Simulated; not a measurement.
Ta₂Si: random displacements

Computed with DFT PBEsol, scalar-relativistic, plane waves, PAW. The runs took a 420 eV cutoff, a Γ-centred 12×12×12 mesh and Gaussian smearing (0.15 eV). Spin–orbit coupling is left out, which can shift energies with elements as heavy as these. No spin polarisation. Energies are free energies at this smearing, counted from the undisturbed cell; pressure is positive in compression.

Zero of the scan (relaxed at this level; it needn't be the usual structure):

```
Ta Si
1.0
    -3.06838    3.06838    2.51990
     3.06838   -3.06838    2.51990
     3.06838    3.06838   -2.51990
Ta Si
4 2
Direct
  0.66307 0.83693 0.50000
  0.83693 0.33693 0.17387
  0.33693 0.16307 0.50000
  0.16307 0.66307 0.82613
  0.25000 0.25000 0.00000
  0.75000 0.75000 0.00000
```

After a displacement of all atoms with no net shift, the run gives ΔE = 15.1 meV/atom; stress (xx, yy, zz, yz, xz, xy; compression positive) (-0.26, 1.21, 0.37, 0.51, -0.58, -1.52) GPa.

```csv
atom,Fx (eV/Å),Fy,Fz
Ta1,-0.555,0.293,-0.455
Ta2,0.432,0.241,0.429
Ta3,0.130,-0.396,0.566
Ta4,0.160,-0.953,0.051
Si5,0.414,0.459,-0.659
Si6,-0.581,0.356,0.067
```

**Question.** Which displacements (Å, in the unstrained cell) and strain were applied?

**Answer.**
```tsv
atom	ux	uy	uz
Ta1	0.04	-0.02	0.03
Ta2	-0.02	-0.01	-0.02
Ta3	-0.01	0.01	-0.04
Ta4	0.00	0.05	-0.01
Si5	-0.02	0.00	0.04
Si6	0.01	-0.02	0.00
```
The cell is not strained.

Cost: 1 run of about 1.2 core-minutes, on AMD EPYC 9R45 (Zen 5) (shared hosts).